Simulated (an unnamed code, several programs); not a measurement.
A 4-atom cell of SrAlSiH (P3m1) from a materials database, relaxed with r2SCAN in the unnamed code (plane waves, PAW): the symmetry is P3m1 (No. 156, trigonal); a = 4.219 Å, c = 4.967 Å in the conventional setting, 19.14 Å³ an atom. Around Sr lie 3 H at 2.50 Å and 6 Si at 3.30–3.67 Å; around Al lie 1 H at 1.74 Å and 3 Si at 2.48 Å; around Si lie 3 Al at 2.48 Å and 6 Sr at 3.30–3.67 Å; around H lie 1 Al at 1.74 Å and 3 Sr at 2.50 Å. The cell was then scaled with its shape and fractional coordinates held, which makes it stiffer than a relaxed compression. The values are computed, spin-unpolarised, and not measurements.

| V (Å³/atom) | E (meV/atom) |
| --- | --- |
| 17.990 | 14.88 |
| 19.138 | 0.00 |
| 19.712 | 3.27 |
| 20.287 | 12.37 |

**Question.** Pass a cubic E = c₀ + c₁u + c₂u² + c₃u³, with u = V − 19.282 Å³, through these points.

**Answer.** c₀ = 0.22, c₁ = +2.977, c₂ = 9.951, c₃ = -0.8793 (meV and Å³).

**Question.** Where is the minimum, and what bulk modulus follows?

**Answer.** dE/du = 0 at u = -0.147, so V₀ = 19.14 Å³. B = V₀ d²E/dV² = 19.14 × (2c₂ + 6c₃u) = 19.14 × 20.676 = 396 meV/Å³, and 1 meV/Å³ is 0.16022 GPa: 63 GPa. A third-order Birch-Murnaghan fit to all five points gives 19.13 Å³ and 63 GPa.

**Question.** Predict the energy and the pressure at the withheld volume, 18.564 Å³.

**Answer.** With u = -0.718: E ≈ 3.54 meV and P = −dE/dV ≈ +2.03 GPa. The run gives 3.50 meV and, from its stress, +2.02 GPa.

Time and hardware: 5 of the runs behind this (r2SCAN single point; inputs of 4 atoms) took 2.9 to 3.1 s of wall time each (median 3 s), on 2 threads of AMD EPYC 7B13 (Zen 3). Launch command: `dft run input.yaml --threads 2 --pin off --max-ram 2764MiB --backend cpu --events-out ev --progress --plain --runs-dir out`. The hosts were shared with other jobs. The unnamed code was a development build.
